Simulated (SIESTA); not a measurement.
**SbPt in SIESTA: convergence with basis size**

Input of the first run (basis size SZ); the others differ in this setting and in those tied to it:

The input SbPt.fdf:

```
SystemName                      SbPt
SystemLabel                     SbPt
NumberOfSpecies                 2
NumberOfAtoms                   4
%block ChemicalSpeciesLabel
  1  78 Pt
  2  51 Sb
%endblock ChemicalSpeciesLabel

LatticeConstant                 1.0 Ang
%block LatticeVectors
     4.1200000000     0.0000000000     0.0000000000
    -2.0600000000     3.5680246636     0.0000000000
     0.0000000000     0.0000000000     5.4700000000
%endblock LatticeVectors
AtomicCoordinatesFormat         Fractional
%block AtomicCoordinatesAndAtomicSpecies
     0.0017480000     0.0040980000     0.4985630000  1  Pt
    -0.0093240000    -0.0014950000    -0.0040900000  1  Pt
     0.6546710000     0.3216060000     0.7476780000  2  Sb
     0.3315370000     0.6707050000     0.2442160000  2  Sb
%endblock AtomicCoordinatesAndAtomicSpecies

%block kgrid.MonkhorstPack
    6   0   0  0.0
    0   6   0  0.0
    0   0   4  0.0
%endblock kgrid.MonkhorstPack
XC.Functional                   LDA
XC.Authors                      PW92
PAO.BasisSize                   SZ
PAO.EnergyShift                 0.002 Ry
Mesh.Cutoff                     800 Ry
OccupationFunction              FD
ElectronicTemperature           0.05 eV
MaxSCFIterations                120
SCF.MustConverge                false
SCF.Mixer.Method                Pulay
SCF.Mixer.Weight                0.25
SCF.Mixer.History               8
SCF.DM.Tolerance                5.0e-05
SCF.H.Tolerance                 1.0e-03 eV
WriteForces                     true
Charge.Mulliken                 end
```

Potentials or basis: PseudoDojo 0.4 standard (LDA files), SZ (energy shift 0.002 Ry).

The run is started by

```console
$ siesta < SbPt.fdf > SbPt.out 2>&1
```

The cell isn't the ideal one: atoms moved at random, drawn with an rms of 0.05 Å.

Hardware: 1 thread of Arm Neoverse V2 (shared host).

```
basis size  energy less the tightest run, at zero smearing (meV/atom)  pressure (GPa)  largest force (eV/Å)  SCF cycles  CPU time (s)  peak memory (GiB)
        SZ                                                    1330.60           15.24                 0.549           9            21               0.29
       SZP                                                     275.32            7.74                 0.522          10            69               0.43
        DZ                                                     469.08            3.83                 0.479          10            34               0.33
       DZP                                                     130.49            4.79                 0.469          10            89               0.47
      DZDP                                                      52.86            3.95                 0.456          10           140               0.55
       TZP                                                      85.90            4.15                 0.449          10           130               0.53
      TZDP                                                      17.35            3.36                 0.440          10           190               0.61
      TZTP                                                       0.00            3.12                 0.433          10           270               0.72
```

Not settled before the last step: the energy (to 1 meV/atom), the pressure (to 0.1 GPa), the largest force (to 0.005 eV/Å). The tightest run that finished is the yardstick and may itself not be fully converged.

Caveat, for the tightest run too: semicore shells carry a single zeta, which can move pressures by several GPa and volumes by a few percent; the basis of atomic orbitals isn't converged, which shifts pressures, moduli and gaps. The run has no spin-orbit coupling, so splittings on Pt, Sb are missing.
